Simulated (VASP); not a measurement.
Crystal: LuSe.

```
Lu Se
1.0
     5.57600    0.00000    0.00000
     0.00000    5.57600    0.00000
     0.00000    0.00000    5.57600
Lu Se
4 4
Direct
  0.00000 0.00000 0.00000
  0.00000 0.50000 0.50000
  0.50000 0.00000 0.50000
  0.50000 0.50000 0.00000
  0.50000 0.00000 0.00000
  0.00000 0.50000 0.00000
  0.00000 0.00000 0.50000
  0.50000 0.50000 0.50000
```

| Quantity | Value |
| --- | --- |
| Program | VASP 6.6.1 |
| Task | relaxation of cell and atoms |
| Functional | PBE |
| Dispersion | D2 |
| Potentials or basis | VASP PAW PBE potentials, release 64 (Lu_3, Se), 4f in core |
| Cutoff | 600 eV |
| k mesh | 5 × 5 × 5 |
| Occupations | tetrahedron |
| Spin | no spin polarisation |

At the start: pressure -11.6 GPa; volume 21.67 Å³/atom.

Task: How do energy, volume and symmetry change on relaxing?

Result: Over 7 steps the energy falls by 83.2 meV/atom and the volume is 19.62 Å³/atom (-9.4 %); space group Fm-3m (No. 225, to 0.05 Å).

Step by step:
```
step  energy change (eV)  largest force (eV/Å)  pressure (GPa)  volume (Å³)
   1              0.0000                0.0000          -11.61       173.37
   2              1.0464                0.0000           31.31       136.87
   3             -0.6644                0.0000           -0.65       157.65
   4             -0.6657                0.0000           -0.17       157.14
   5             -0.6657                0.0000            0.15       156.83
   6             -0.6656                0.0000           -0.20       157.20
   7             -0.6657                0.0000           -0.04       157.00
```

Final structure:
```
Lu Se
1.0
     5.39465    0.00000    0.00000
     0.00000    5.39465    0.00000
     0.00000    0.00000    5.39465
Lu Se
4 4
Direct
  0.00000 0.00000 0.00000
  0.00000 0.50000 0.50000
  0.50000 0.00000 0.50000
  0.50000 0.50000 0.00000
  0.50000 0.00000 0.00000
  0.00000 0.50000 0.00000
  0.00000 0.00000 0.50000
  0.50000 0.50000 0.50000
```

Caveat: atom-pairwise D2, TS and ULG terms overbind metals; pairwise dispersion overbinds metals, which lowers pressure and volume; tetrahedron occupations give inexact forces and stress in metals.

The PBE+D2 cell relaxation behind this (8 atoms in its input) took 4.4 min of wall time on one MPI rank of AMD EPYC 9R45 (Zen 5). The host was shared with other jobs, which can slow a run.
